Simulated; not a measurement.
# MgNi3C (Pm-3m): single point with PBE

Aim: the single point of MgNi3C with PBE.

All numbers are computed with an electronic-structure code; they aren't measurements. Logs are shortened: lines on timing, memory, paths and dates and some standing lists are left out, and cuts for length are marked.

## 1. Starting point

The structure is cubic, space group Pm-3m (No. 221). The conventional cell has a = 3.809 Å, b = 3.809 Å, c = 3.809 Å, α = 90.00°, β = 90.00°, γ = 90.00°. Around Ni (site symmetry 4/mmm) lie 2 C at 1.90 Å. Mg (site symmetry m-3m) is surrounded by 12 Ni at 2.69 Å. Around C (site symmetry m-3m) lie 6 Ni at 1.90 Å.

## 2. Single point, PBE, collinear spin, ferromagnetic start

input.yaml reads:

```yaml
crystal:
  lattice:
    - [3.8089, 0.0, 0.0]
    - [0.0, 3.8089, 0.0]
    - [0.0, 0.0, 3.8089]
  atoms:
    - { symbol: Ni, position: [0.5, 0.5, 0.0], spin: 1.0 }
    - { symbol: Ni, position: [0.5, 0.0, 0.5], spin: 1.0 }
    - { symbol: Ni, position: [0.0, 0.5, 0.5], spin: 1.0 }
    - { symbol: Mg, position: [0.0, 0.0, 0.0] }
    - { symbol: C, position: [0.5, 0.5, 0.5] }
hamiltonian:
  xc: pbe
  pseudopotentials: { kind: paw }
magnetization:
  spin_polarized: true
kpoints:
  mp_grid: { grid: [7, 7, 7] }
scf:
  occupations: { method: gaussian, width: 0.012 }
output:
  forces: true
  stress: true
  eigenvalues: true
  write_density: true
  write_potential: true
  elf: true
  volumetric_format: npy
```

Potentials or basis: built-in PAW.

Started as:

```bash
> dft run input.yaml --threads 2 --pin off --max-ram 5632MiB --backend cpu --events-out ev --progress --plain --runs-dir out
```

Log:

```text
Warning: RAYON_NUM_THREADS=2 ignored (pool sized by the plan → 2); use --threads N
Engine: dft, x86_64-unknown-linux-gnu
Pseudopotentials: kind: paw
Pseudopotential: Ni, paw, valence charge 18, recommended cutoff 420 eV (normal), Ni.paw
Pseudopotential: Mg, paw, valence charge 10, recommended cutoff 420 eV (normal), Mg.paw
Pseudopotential: C, paw, valence charge 4, recommended cutoff 420 eV (normal), C.paw
Functional definition: PBE
  parameter kappa = 0.804
  parameter beta = 0.06672455060314922
  exchange = pbe_x(kappa = kappa, mu = beta*pi^2/3)
  correlation = pbe_c(beta = beta)
Crystal: 5 atoms, lattice volume = 55.258 Å³
Basis set: ecut = 420 eV, 1045 PW (Γ), exchange–correlation on 54×54×54 points (8 copies of the dense FFT grid, shifted against one another)
Bands: 43, of which v1, the nominal top of the filled ones, is band 34 counted from 1 (33 counted from 0)
Symmetry: 48 space group operations
Space group: Pm-3m (ITA 221), of the structure as read, at distance tolerance 3.8e-5 Å
Magnetic group: BNS 221.92 (UNI 1594), of the structure as read, at distance tolerance 3.8e-5 Å
k-points: 20 of 343
Non-local potential: Ni, projectors of the file, l = 0: 3, l = 1: 2, l = 2: 3, l = 3: 1
Non-local potential: Mg, projectors of the file, l = 0: 3, l = 1: 2, l = 2: 1
Non-local potential: C, projectors of the file, l = 0: 2, l = 1: 2, l = 2: 1
PAW form: soft (Blöchl's): semilocal exchange-correlation on the pseudo side does not see the compensation charge
PAW one-centre angular grid: Ni, 590 points (default); XC on 64 Gauss nodes
PAW one-centre angular grid: Mg, 110 points (default); XC on 64 Gauss nodes
PAW one-centre angular grid: C, 110 points (default); XC on 64 Gauss nodes
Initial density: superposition of atomic densities (chi_scale 0.1, normalization cell, long waves kept (reshape's long-wave potential 0.01 eV rms))
Starting moments: Σ|m| = 3 μB on 3 of 5 sites
Initial wavefunctions: pseudopotential atomic-orbital guess
Functional: x = pbe(κ = 0.804, μ = 0.2195149727645171), c = pbe(β = 0.06672455060314922)
SCF iter   1: F=—  HF=-19691.782093 eV  |F-HF|=—  |Δ(HF+E_count)|=         —  Δρ=9.12e-2 (↑9.12e-2 ↓4.29e-2)  dr2=4.43e0  dr2_m=9.71e-1  M=1.580 μB ∫|m|=1.741 μB  β_m=0.30  ethr=3.10e-3  ⟨swp⟩=5.4  Hψ=5877  notcnv=0
Mixer restart at iter 1: flushing history
preconditioner: auto → Resta (q_TF=auto, 2.824 Å⁻¹)  ε∞=14.3  [insulator: Δε(μ)=0.036 eV  Ē_g=8.212 eV  σ=0.012 eV  W_gap=0.60  n_scr=18 (ndim 8)  ℏωp=30.0 eV  f_vac=0.000  D(μ)=6.98/eV (n_scr^D=92)  ε∞_Penn≈14.3]
spin=Collinear: Resta preconditioning applied to the charge; magnetization (m = ρ↑ − ρ↓) channel mixes plain (no charge-response kernel on spin).
SCF iter   2: F=—  HF=-19690.573925 eV  |F-HF|=—  |Δ(HF+E_count)|=    1.21e0  Δρ=6.52e-2 (↑3.75e-2 ↓6.52e-2)  dr2=6.13e-1  dr2_m=1.06e0  M=1.231 μB ∫|m|=1.329 μB  β_m=0.36  ethr=3.10e-3  ⟨swp⟩=2.6  Hψ=2901  notcnv=0  defer=88
preconditioner: auto → Kerker (q_TF=auto, 2.824 Å⁻¹)  [metal: Δε(μ)=0.010 eV  Ē_g=8.387 eV  σ=0.012 eV  W_gap=0.44  n_scr=18 (ndim 8)  ℏωp=30.0 eV  f_vac=0.000  D(μ)=10.66/eV (n_scr^D=178)]
spin=Collinear: Kerker preconditioning applied to the charge; magnetization (m = ρ↑ − ρ↓) channel mixes plain (no charge-response kernel on spin).
SCF iter   3: F=—  HF=-19692.279419 eV  |F-HF|=—  |Δ(HF+E_count)|=    1.71e0  Δρ=5.92e-2 (↑3.40e-2 ↓5.92e-2)  dr2=3.96e-1  dr2_m=9.94e-1  M=0.880 μB ∫|m|=0.976 μB  β_m=0.24  ethr=9.01e-4  ⟨swp⟩=2.5  Hψ=2829  notcnv=0  defer=89
SCF iter   4: F=—  HF=-19693.347543 eV  |F-HF|=—  |Δ(HF+E_count)|=    1.07e0  Δρ=5.06e-2 (↑2.97e-2 ↓5.06e-2)  dr2=3.05e-1  dr2_m=7.59e-1  M=0.568 μB ∫|m|=0.669 μB  β_m=0.18  ethr=5.82e-4  ⟨swp⟩=2.2  Hψ=2284  notcnv=0  defer=91
SCF iter   5: F=—  HF=-19693.939920 eV  |F-HF|=—  |Δ(HF+E_count)|=   5.92e-1  Δρ=3.15e-2 (↑3.15e-2 ↓2.62e-2)  dr2=1.77e-1  dr2_m=3.49e-1  M=0.377 μB ∫|m|=0.448 μB  β_m=0.72  ethr=4.49e-4  ⟨swp⟩=2.6  Hψ=2752  notcnv=0  defer=96
SCF iter   6: F=—  HF=-19694.579857 eV  |F-HF|=—  |Δ(HF+E_count)|=         —  Δρ=1.81e-2 (↑6.29e-3 ↓1.81e-2)  dr2=5.15e-2  dr2_m=7.21e-2  M=-0.192 μB ∫|m|=0.223 μB  β_m=0.72  ethr=2.60e-4  ⟨swp⟩=3.0  Hψ=3267  notcnv=0  defer=88
Mixer restart at iter 6: flushing history
SCF iter   7: F=—  HF=-19694.602413 eV  |F-HF|=—  |Δ(HF+E_count)|=   2.26e-2  Δρ=1.48e-2 (↑1.48e-2 ↓6.36e-3)  dr2=2.60e-2  dr2_m=5.42e-2  M=-0.017 μB ∫|m|=0.053 μB  β_m=0.86  ethr=7.57e-5  ⟨swp⟩=3.2  Hψ=3493  notcnv=0  defer=87
SCF iter   8: F=—  HF=-19694.609894 eV  |F-HF|=—  |Δ(HF+E_count)|=   7.48e-3  Δρ=1.16e-2 (↑5.76e-3 ↓1.16e-2)  dr2=9.47e-2  dr2_m=4.78e-3  M=-0.017 μB ∫|m|=0.032 μB  β_m=0.82  ethr=3.82e-5  ⟨swp⟩=3.0  Hψ=3652  notcnv=0  defer=87
SCF iter   9: F=—  HF=-19694.588125 eV  |F-HF|=—  |Δ(HF+E_count)|=   2.18e-2  Δρ=7.47e-3 (↑2.09e-3 ↓7.47e-3)  dr2=1.05e-2  dr2_m=1.09e-2  M=0.017 μB ∫|m|=0.024 μB  β_m=0.69  ethr=3.82e-5  ⟨swp⟩=3.0  Hψ=3766  notcnv=0  defer=95
SCF iter  10: F=—  HF=-19694.585951 eV  |F-HF|=—  |Δ(HF+E_count)|=   2.17e-3  Δρ=1.28e-3 (↑3.21e-4 ↓1.28e-3)  dr2=6.47e-4  dr2_m=1.68e-4  M=0.010 μB ∫|m|=0.011 μB  β_m=0.85  ethr=1.54e-5  ⟨swp⟩=2.2  Hψ=2341  notcnv=0  defer=95
SCF iter  11: F=—  HF=-19694.585870 eV  |F-HF|=—  |Δ(HF+E_count)|=   8.14e-5  Δρ=3.61e-4 (↑6.82e-5 ↓3.61e-4)  dr2=4.23e-5  dr2_m=2.01e-5  M=0.005 μB ∫|m|=0.005 μB  β_m=0.77  ethr=9.52e-7  ⟨swp⟩=2.0  Hψ=2424  notcnv=0  defer=95
SCF iter  12: F=—  HF=-19694.585774 eV  |F-HF|=—  |Δ(HF+E_count)|=   9.58e-5  Δρ=1.22e-4 (↑1.22e-4 ↓7.41e-5)  dr2=2.15e-6  dr2_m=4.61e-6  M=0.002 μB ∫|m|=0.002 μB  β_m=0.89  ethr=6.22e-8  ⟨swp⟩=2.1  Hψ=2275  notcnv=0  defer=95
SCF iter  13: F=—  HF=-19694.585774 eV  |F-HF|=—  |Δ(HF+E_count)|=   8.25e-8  Δρ=3.19e-5 (↑2.71e-5 ↓3.19e-5)  dr2=1.94e-7  dr2_m=4.00e-7  M=0.001 μB ∫|m|=0.001 μB  β_m=0.88  ethr=3.16e-9  ⟨swp⟩=2.0  Hψ=2698  notcnv=0  defer=95
SCF iter  14: F=—  HF=-19694.585774 eV  |F-HF|=—  |Δ(HF+E_count)|=   8.27e-8  Δρ=9.54e-6 (↑6.20e-6 ↓9.54e-6)  dr2=7.25e-8  dr2_m=1.99e-9  M=0.000 μB ∫|m|=0.000 μB  β_m=0.94  ethr=2.85e-10  ⟨swp⟩=2.0  Hψ=2907  notcnv=0  defer=95
SCF iter  15: F=—  HF=-19694.585774 eV  |F-HF|=—  |Δ(HF+E_count)|=   4.94e-9  Δρ=4.36e-6 (↑4.36e-6 ↓1.20e-6)  dr2=8.77e-9  dr2_m=2.03e-9  M=-0.000 μB ∫|m|=0.000 μB  β_m=0.97  ethr=1.07e-10  ⟨swp⟩=1.6  Hψ=2017  notcnv=0  defer=95
SCF iter  16: F=—  HF=-19694.585774 eV  |F-HF|=—  |Δ(HF+E_count)|=   1.02e-9  Δρ=2.14e-6 (↑2.14e-6 ↓1.74e-6)  dr2=1.82e-10  dr2_m=1.90e-9  M=-0.000 μB ∫|m|=0.000 μB  β_m=0.99  ethr=1.29e-11  ⟨swp⟩=2.4  Hψ=2725  notcnv=0  defer=95
SCF iter  17: F=—  HF=-19694.585774 eV  |F-HF|=—  |Δ(HF+E_count)|=  7.64e-11  Δρ=6.99e-7 (↑6.99e-7 ↓5.66e-7)  dr2=1.39e-11  dr2_m=2.01e-10  M=-0.000 μB ∫|m|=0.000 μB  β_m=0.99  ethr=1.00e-12  ⟨swp⟩=1.9  Hψ=2148  notcnv=0  defer=95
SCF iter  18: F=-19694.585774 eV  HF=-19694.585774 eV  |F-HF|=3.64e-12  |Δ(HF+E_count)|=  1.46e-11  Δρ=5.59e-8 (↑5.59e-8 ↓4.60e-8)  dr2=3.66e-12  dr2_m=2.27e-14  M=0.000 μB ∫|m|=0.000 μB  ethr=1.00e-12  ⟨swp⟩=9.7  Hψ=8948  notcnv=0
SCF 1 converged in 18 iterations: F = -19694.585774 eV  dr2 = 3.66e-12
WARN: the starting moments were not kept: the SCF closed with an absolute magnetisation of 4.8e-7 μB, where they sum to 3 μB in size (3 sites). That is at most 0.1 of that sum. Measured as dr2_m measures the in/out step, that magnetisation stands 1.3e-13 eV from none, at or under the dr2_threshold of 1.0e-7 eV: it is no larger than a step whose dr2_m would equal this threshold. The system may hold no moment; this SCF shows only that its start led to no more than that. To try another start: raise the starting moments (crystal.atoms[].spin, magnetization.per_species, magnetization.initial_magnetization, or on a non-collinear deck that types none of these the spinor_matrix: blocks that start its atoms; where the total moment is fixed, keep their sum and leave initial_magnetization as it is; typed ones take the place of any that the run laid by itself, positive ones on a crystal's lanthanoids without a Hubbard term where scf.initial_density.shell_occupations: [] is typed) or, if the notice of its spin-set hold's release reads "site moments contracting" or "site moments show no strong build", lengthen the hold (scf.mixing.spin_hold: { on: { confirm: 4 } }). Each may lead to a state that holds a moment. A second SCF, from the converged charge density, with the starting moments and any scf.initial_density.shell_occupations laid on it anew, would have followed, and was not run: the deck does not ask for one (magnetization.retry_lost_moments is false, the default). To let it run, set magnetization.retry_lost_moments: true and run the deck again, where that key's refused combinations let it; where memory then withholds it, that run's warning says so.
SCF converged after 18 iterations
Magnetization: 0.0000 μB (34.0000 up, 34.0000 down)
Absolute magnetization: 0.0000 μB (∫|ρ↑−ρ↓|, with the PAW one-centre terms)
Spin contamination: 0.0000 ħ² per cell (⟨S²⟩ above its minimum at these occupations)
Per-site moments (μB) at R_I (Å): [(1.2058837913763038e-7, 0.7855856250000001), (1.2058838022812185e-7, 0.7855856250000001), (1.2058837908737324e-7, 0.7855856250000001), (4.508492864790808e-9, 1.1109858452803443), (-3.87971135045268e-8, 0.7855856250000001)]
Free energy (F): -19694.585774 eV
Harris-Foulkes:  -19694.585774 eV  (|F-HF|=3.64e-12)
Internal energy: -19694.585482 eV  (E = F + TS)
E sigma→0 (E₀):  -19694.585628 eV
Entropy (-TS):   -0.000291 eV (-0.058 meV/atom)
Fermi energy:    14.471752 eV
--- Per-component energies (eV) ---
  E_band       = -1293.643372
  E_kinetic    = 1016.608267
  E_local      = -13226.001379  (includes V_loc(G=0)·N_el)
  E_nonlocal   = 2033.353556
  E_hartree    = 5463.741677
  E_xc         = -332.866892
  E_vxc        = -426.976434  (∫ρ·V_xc dr)
  E_paw        = -5284.828251  (= ΣΔE_a)
  E_vpaw       = -1618.112767  (= ΣTr[D̂ρ^β])
  E_aug_tail   = 0.001813  (compensation charges beyond the density's cutoff)
  E_ewald      = -9364.594273
  E_smearing   = -0.000291  (= −TS)
  E_closure    = 0.000000  (closes the sum)
  Σ components = -19694.585774   (vs F -19694.585774, Δ=0.00e0)
--- Forces (eV/Å), atoms counted from 1 ---
  atom   1  Ni     0.00000000     0.00000000    -0.00000000
  atom   2  Ni     0.00000000    -0.00000000    -0.00000000
  atom   3  Ni     0.00000000    -0.00000000    -0.00000000
  atom   4  Mg    -0.00000000     0.00000000     0.00000000
  atom   5  C      0.00000000     0.00000000     0.00000000
  max |Σ_I F_I| component: 2.03e-28 eV/Å
--- Stress (GPa, compression-positive) ---
        1.313838      -0.000000       0.000000
       -0.000000       1.313838       0.000000
        0.000000       0.000000       1.313838
  P = ⅓ Tr σ = 1.3138 GPa (13.138 kbar)
--- Band table (eV; the first three rows and the last of 40) ---
  k-point 0 ↑: bands = ["-88.7367", "-88.7248", "-88.7248", "-60.5179", "-49.5784", "-49.5784", "-49.5784", "-48.9217", "-48.9217", "-48.9217", "-48.9144", "-48.9144", "-48.9144", "-27.2730", "-27.2730", "-27.2730", "0.9621", "8.2548", "11.0806", "11.0806", "11.0806", "11.1881", "11.1881", "11.1881", "11.4955", "11.4955", "12.8753", "12.8753", "13.1633", "13.1633", "13.1633", "13.7933", "13.7933", "13.7933", "14.0711", "17.7370", "19.5380", "19.5380", "19.7869", "19.7869", "19.7869", "26.2139", "26.2139"]
  k-point 1 ↑: bands = ["-88.7362", "-88.7253", "-88.7248", "-60.5179", "-49.5783", "-49.5783", "-49.5781", "-48.9221", "-48.9214", "-48.9214", "-48.9148", "-48.9148", "-48.9145", "-27.2735", "-27.2730", "-27.2730", "1.0870", "8.3096", "10.2956", "10.6987", "10.6987", "11.2217", "11.4992", "11.4992", "11.5280", "11.6189", "12.8763", "13.0903", "13.1270", "13.1727", "13.1727", "13.7934", "13.9262", "13.9262", "14.0023", "17.8804", "18.7520", "19.6169", "19.8847", "19.8847", "21.1069", "25.0068", "25.0315"]
  k-point 2 ↑: bands = ["-88.7348", "-88.7267", "-88.7248", "-60.5179", "-49.5779", "-49.5779", "-49.5773", "-48.9230", "-48.9206", "-48.9206", "-48.9160", "-48.9160", "-48.9147", "-27.2747", "-27.2730", "-27.2730", "1.4026", "8.0724", "9.6613", "10.3389", "10.3389", "11.3023", "11.3207", "11.6925", "11.6925", "11.9457", "12.8719", "13.0401", "13.0402", "13.1716", "13.1716", "13.7937", "13.8080", "14.2795", "14.2795", "17.9821", "18.4662", "19.8733", "20.0867", "20.0867", "23.0996", "23.1981", "23.6883"]
  k-point 19 ↓: bands = ["-88.7292", "-88.7286", "-88.7286", "-60.5177", "-49.6340", "-49.5478", "-49.5478", "-48.9447", "-48.9444", "-48.9444", "-48.8940", "-48.8940", "-48.8936", "-27.2748", "-27.2748", "-27.2748", "3.2375", "7.6647", "7.6647", "7.7162", "10.7250", "11.9562", "12.1236", "12.1236", "12.4352", "12.4352", "12.5156", "12.9981", "12.9981", "13.2007", "13.5073", "13.5073", "13.8612", "14.2987", "14.2987", "15.8646", "15.8646", "16.1706", "19.4480", "23.3881", "23.7312", "23.7312", "27.9213"]
```

Run time: 2.9 s. Hardware: 2 threads of AMD EPYC 9R45 (Zen 5), shared host; peak memory 0.47 GiB.

Results:

```yaml
Free_energy: -19694.5858 eV
Pressure: 1.3 GPa
Band_gap_on_the_k_mesh: none (metal or under the smearing width)
Net_moment: 0.00 μB per cell
Absolute_moment: 0.00 μB per cell
```

Levels at points of the mesh, in eV from the Fermi level:
Spin up:
```
           k point  band 32  band 33  band 34  band 35  band 36  band 37
(0.00, 0.00, 0.00)    -0.68    -0.68    -0.68    -0.40     3.27     5.07
```
Spin down:
```tsv
k point	band 32	band 33	band 34	band 35	band 36	band 37
(0.00, 0.00, 0.00)	-0.68	-0.68	-0.68	-0.40	3.27	5.07
```

Caveat: the starting moments weren't kept.
